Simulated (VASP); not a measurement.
BaAs2Pd2:

```
CELL_PARAMETERS angstrom
4.37614 0.00000 0.00000
0.00000 4.37614 0.00000
0.00000 0.00000 5.78548
ATOMIC_POSITIONS crystal
Ba 0.00000 0.00000 0.00000
As 0.50000 0.50000 0.72471
As 0.50000 0.50000 0.27529
Pd 0.50000 0.00000 0.50000
Pd 0.00000 0.50000 0.50000
```

The cell is a database's computed one.

* Program: VASP 6.6.1
* Task: relaxation of cell and atoms
* Functional: PBEsol
* Potentials or basis: VASP PAW PBE potentials, release 64 (Ba_sv, As, Pd)
* Cutoff: 600 eV
* k mesh: 8 × 8 × 6
* Occupations: gaussian, width 0.1 eV
* Spin: no spin polarisation

At the start: pressure -1.2 GPa; volume 22.16 Å³/atom.

Problem. Where does the relaxation end?

Solution. Over 16 steps the energy falls by 9.3 meV/atom and the volume is 21.18 Å³/atom (-4.4 %); space group P4/mmm (No. 123, to 0.05 Å).

The path:
```tsv
step	energy change (eV)	largest force (eV/Å)	pressure (GPa)	volume (Å³)
1	0.0000	0.3385	-1.24	110.80
2	-0.0201	0.3872	0.45	108.07
3	-0.0206	0.4011	0.78	107.59
4	-0.0339	0.1221	-0.03	107.44
5	-0.0348	0.0182	-0.32	107.38
6	-0.0392	0.0136	-0.03	106.66
7	-0.0425	0.0073	0.45	105.57
8	-0.0458	0.0642	-0.13	105.96
9	-0.0459	0.0707	-0.20	106.00
10	-0.0462	0.0015	0.13	105.69
11	-0.0463	0.0196	0.03	105.78
12	-0.0464	0.0148	0.00	105.85
13	-0.0464	0.0096	-0.04	105.92
14	-0.0464	0.0036	0.02	105.89
15	-0.0464	0.0025	0.01	105.89
16	-0.0464	0.0015	0.00	105.91
```

Final structure:
```
CELL_PARAMETERS angstrom
4.33875 0.00000 0.00000
0.00000 4.33875 0.00000
0.00000 0.00000 5.62600
ATOMIC_POSITIONS crystal
Ba 0.00000 0.00000 0.00000
As 0.50000 0.50000 0.74035
As 0.50000 0.50000 0.25965
Pd 0.50000 0.00000 0.50000
Pd 0.00000 0.50000 0.50000
```

Caveat: the PAW data sets were made with another functional, which shifts forces and pressure a little.

Run time: the PBEsol cell relaxation behind this (5 atoms in its input) took 19 min of wall time on one MPI rank of Intel Xeon Platinum 8375C (Ice Lake). Launch command: `mpirun -np 1 vasp_std > vasp.out`. The host was shared, so the time is rough.
